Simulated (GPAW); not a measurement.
Wanted: an ASE script for a GPAW 26.7.0 run.

| Item | Value |
| --- | --- |
| Task | equation of state |
| Functional | r2SCAN |
| Dispersion | D3(BJ) |
| Potentials or basis | GPAW PAW data sets (gpaw-data 1.2.1) |
| Cutoff | 800 eV |
| Basis | pw |
| k mesh | 5 × 5 × 5 |
| Occupations | fermi-dirac, width 0.05 eV |
| Spin | collinear spin, ferromagnetic start |
| Starting moments | [4.0, 0.0] μB |
| Maxiter | 150 |
| Eos scales | [0.94, 0.96, 0.98, 1.0, 1.02, 1.04, 1.06] |

The system is HoSb.

```xyz
2
Lattice="0.0000 3.0650 3.0650 3.0650 0.0000 3.0650 3.0650 3.0650 0.0000" Properties=species:S:1:pos:R:3 pbc="T T T"
Ho    0.0000    0.0000    0.0000
Sb    3.0650    3.0650    3.0650
```

These files were run (other wordings do the same):

run.py

```python
from ase.calculators.mixing import SumCalculator
from ase.eos import EquationOfState
from ase.io import Trajectory
from ase.spacegroup import crystal
from ase.units import GPa
from dftd3.ase import DFTD3
from gpaw import GPAW, PW

# Ho 4a
# Sb 4b
atoms = crystal(['Ho', 'Sb'],
                basis=[[0.0, 0.0, 0.0],
                       [0.5, 0.0, 0.0]],
                spacegroup=225, setting=1,  # Fm-3m
                cellpar=[6.13, 6.13, 6.13, 90.0, 90.0, 90.0],
                primitive_cell=True)
atoms.set_initial_magnetic_moments([4.0, 0.0])

traj = Trajectory('eos.traj', 'w')
volumes, energies = [], []
for x in [0.94, 0.96, 0.98, 1.0, 1.02, 1.04, 1.06]:
    a = atoms.copy()
    a.set_cell(atoms.cell * x**(1 / 3), scale_atoms=True)
    calc = GPAW(mode=PW(800),
                xc='MGGA_X_R2SCAN+MGGA_C_R2SCAN',
                kpts={'size': (5, 5, 5), 'gamma': True},
                occupations={'name': 'fermi-dirac', 'width': 0.05},
                nbands=33,
                convergence={'density': 1e-05, 'energy': 1e-05},
                maxiter=150,
                txt=f'eos-{x:.2f}.txt')
    a.calc = SumCalculator([calc, DFTD3(method='r2scan', damping='d3bj')])
    energies.append(a.get_potential_energy())
    volumes.append(a.get_volume())
    p = -a.get_stress()[:3].mean() / GPa
    calc.write(f'eos-{x:.2f}.gpw')
    traj.write(a)
    print(f'{x:.2f} {volumes[-1]:10.4f} A^3 {energies[-1]:14.6f} eV {p:9.3f} GPa', flush=True)

v0, e0, B = EquationOfState(volumes, energies, eos='birchmurnaghan').fit()
print(f'V0 = {v0:.4f} A^3, E0 = {e0:.6f} eV, B0 = {B / GPa:.2f} GPa')
```

Potentials or basis: GPAW PAW data sets (gpaw-data 1.2.1), pw.

Command:

```bash
$ OMP_NUM_THREADS=1 python run.py
```

Results of the run:

| Quantity | Value |
| --- | --- |
| Equilibrium volume | 29.71 Å³/atom (rough: see the caveat) |
| Bulk modulus | 58 GPa (rough) |

Caveat: one-centre terms of the f shell are cut off; the magnetic or orbital state may not be the lowest; the PAW data sets were made with another functional, which shifts forces and pressure a little; without U or exact exchange the f levels are misplaced, which can shift volumes.

Wall time 30 min on 1 thread of Arm Neoverse V1, with other jobs on the host, peak memory 4.9 GiB.
